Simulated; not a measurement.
A sound run on CrI2 (C2/m), free moments from the typed start (DFT, PBEsol, PAW with the program's default frozen-core files, scalar-relativistic):

```yaml
crystal:
  lattice:
    - [3.935452, -1.973483, 0.0]
    - [3.935452, 1.973483, 0.0]
    - [-3.472495, 0.0, 7.313896]
  atoms:
    - { symbol: Cr, position: [0.0, 0.0, 0.0], spin: 3.0 }
    - { symbol: I, position: [0.276363, 0.276363, 0.776738] }
    - { symbol: I, position: [0.723637, 0.723637, 0.223262] }
magnetization:
  spin_polarized: true
kpoints:
  mp_grid: { grid: [6, 6, 3] }
scf:
  occupations: { method: fermi_dirac, width: 0.02 }
  lower_state_search: "off"
hamiltonian:
  xc: pbesol
  pseudopotentials: { kind: paw }
output:
  forces: true
  stress: true
  eigenvalues: true
  populations: true
```

It converged in 11 iterations. Site moments (μB): Cr1 3.63, I2 -0.04, I3 -0.04. Cell moment 4.00 μB. Pressure -1.75 GPa.

The input is then changed, output keys apart:

```diff
-  mp_grid: { grid: [6, 6, 3] }
+  mp_grid: { grid: [3, 3, 2] }
-  xc: pbesol
+  xc: revpbe
+basis:
+  xc_grid: 4
```

**Question.** How does the run end?

**Answer.** Self-consistency was reached. Free energy -18420.8268 eV against -18214.2983 eV (not comparable, since the functional, the files or the filling changed), cell moment 4.00 μB, pressure 1.36 GPa. These settings were drawn wide on purpose, so the numbers show their effect and aren't offered as converged values.
```
Engine: dft
Pseudopotentials: kind: paw
Pseudopotential: Cr, paw, valence charge 14, recommended cutoff 420 eV (normal), Cr.paw
Pseudopotential: I, paw, valence charge 17, recommended cutoff 420 eV (normal), I.paw
Functional definition: revPBE
  parameter kappa = 1.245
  parameter beta = 0.06672455060314922
  exchange = pbe_x(kappa = kappa, mu = beta*pi^2/3)
  correlation = pbe_c(beta = beta)
Crystal: 3 atoms, lattice volume = 113.607 Å³
Basis set: ecut = 420 eV, 2221 PW (Γ), exchange–correlation on 120×120×240 points (64 copies of the dense FFT grid, shifted against one another)
Bands: 31, of which v1, the nominal top of the filled ones, is band 24 counted from 1 (23 counted from 0)
Symmetry: 4 space group operations
Space group: C2/m (ITA 12), of the structure as read, at distance tolerance 4.8e-5 Å
Magnetic group: BNS 12.58 (UNI 65), of the structure as read, at distance tolerance 4.8e-5 Å
k-points: 8 of 18
Non-local potential: Cr, projectors of the file, l = 0: 3, l = 1: 2, l = 2: 3, l = 3: 1
[...]
  max |Σ_I F_I| component: 6.94e-18 eV/Å
--- Stress (GPa, compression-positive) ---
        1.480905       0.000000       0.000405
        0.000000       1.594680       0.000000
        0.000405       0.000000       0.992389
  P = ⅓ Tr σ = 1.3560 GPa (13.560 kbar)
--- Band table (eV; the first three rows and the last of 16) ---
  k-point 0 ↑: bands = ["-66.6981", "-39.2727", "-39.2665", "-39.2627", "-39.2621", "-39.2117", "-39.2115", "-39.2033", "-39.2029", "-39.1933", "-39.1921", "-38.1332", "-38.1247", "-37.8714", "-7.4800", "-6.8383", "1.1255", "2.8379", "2.9101", "4.2033", "4.3446", "4.3849", "4.4064", "4.8175", "4.9500", "5.9498", "7.0425", "8.9040", "9.3302", "11.3024", "12.8697"]
  k-point 1 ↑: bands = ["-66.6981", "-39.2727", "-39.2665", "-39.2627", "-39.2622", "-39.2117", "-39.2115", "-39.2034", "-39.2029", "-39.1934", "-39.1921", "-38.1332", "-38.1247", "-37.8714", "-7.4257", "-6.9112", "1.5048", "2.8489", "2.9544", "3.4059", "4.3008", "4.3152", "4.4492", "4.8178", "4.9560", "6.0236", "7.0676", "9.4534", "9.9613", "11.1794", "12.4258"]
  k-point 2 ↑: bands = ["-66.6980", "-39.2708", "-39.2684", "-39.2617", "-39.2606", "-39.2120", "-39.2118", "-39.2031", "-39.2028", "-39.1934", "-39.1917", "-38.1309", "-38.1302", "-37.8715", "-6.9862", "-6.6598", "1.3844", "1.9612", "2.2202", "2.9823", "3.2918", "3.6277", "4.8173", "4.8521", "5.1678", "5.8375", "6.6448", "9.4785", "10.1951", "11.9687", "12.1492"]
  k-point 7 ↓: bands = ["-62.9617", "-39.2840", "-39.2836", "-39.2799", "-39.2788", "-39.2154", "-39.2154", "-39.2061", "-39.2057", "-39.1905", "-39.1898", "-34.6494", "-34.6398", "-33.7080", "-6.8200", "-6.6848", "1.7095", "2.1259", "2.1859", "2.8051", "3.3183", "3.4966", "8.3098", "8.3305", "8.4413", "8.5882", "9.0597", "10.8587", "11.2963", "12.6157", "12.8836"]
--- Löwdin populations: 3 sites ---
  site symbol       q [e]    m [muB]
     0     Cr     13.3695     4.0501
     1      I     17.2401    -0.0515
     2      I     17.2401    -0.0515
  spilling = 0.003131 (of n_electrons = 48.000000)
```

Timing: of two timed runs behind this (inputs of 3 atoms), the shorter took 2.4 s of wall time and the longer 5.9 s, on 2 threads of Intel Xeon Platinum 8488C (Sapphire Rapids). Launch command: `dft run input.yaml --threads 2 --pin off --max-ram 6144MiB --backend cpu --events-out ev --progress --plain --runs-dir out`. The hosts were shared, so the times are rough. The program was a development build.
